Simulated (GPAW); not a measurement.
# GaP: single point with PBE

The system is GaP.

```xyz
4
Lattice="3.8417 0.0000 0.0000 -1.9209 3.3270 0.0000 0.0000 0.0000 6.3329" Properties=species:S:1:pos:R:3 pbc="T T T"
Ga    0.0000    2.2180    0.0003
Ga    1.9209    1.1090    3.1668
P     0.0000    2.2180    2.3682
P     1.9209    1.1090    5.5346
```

Measurements of this composition are mostly on another form, of space group No. 216.

```
Program             : GPAW 26.7.0
Task                : single point
Functional          : PBE
Potentials or basis : GPAW PAW data sets (gpaw-data 1.2.1)
Cutoff              : 600 eV
Basis               : pw
k mesh              : 8 × 8 × 4
Occupations         : fermi-dirac, width 0.05 eV
Spin                : no spin polarisation
```

```
Pressure               : 4.5 GPa
Largest force          : 0.012 eV/Å
Band gap on the k mesh : 1.41 eV, direct
```

Forces on the atoms (eV/Å):
```
Ga   0.000  0.000  0.012
Ga   0.000  0.000  0.012
P    0.000  0.000 -0.012
P    0.000  0.000 -0.012
```

Stress tensor (GPa, compression positive):
```
4.56 0.00 0.00
0.00 4.56 0.00
0.00 0.00 4.46
```

Levels at points of the mesh, in eV from the valence-band top:
| k point | band 6 | band 7 | band 8 | band 9 | band 10 | band 11 |
| --- | --- | --- | --- | --- | --- | --- |
| (0.00, 0.00, 0.00) | -0.18 | 0.00 | 0.00 | 1.41 | 1.91 | 3.69 |
| (0.00, 0.00, 0.50) | -0.70 | -0.70 | -0.70 | 2.19 | 2.19 | 4.45 |
| (0.50, 0.50, 0.00) | -2.74 | -2.47 | -1.20 | 1.55 | 2.92 | 3.83 |
| (0.50, 0.50, 0.50) | -2.17 | -2.10 | -2.10 | 1.73 | 1.73 | 3.06 |

Run time: 30 s on 1 thread of Arm Neoverse V1, with other jobs on the host, peak memory 0.2 GiB.

 A k mesh can miss the band edges.
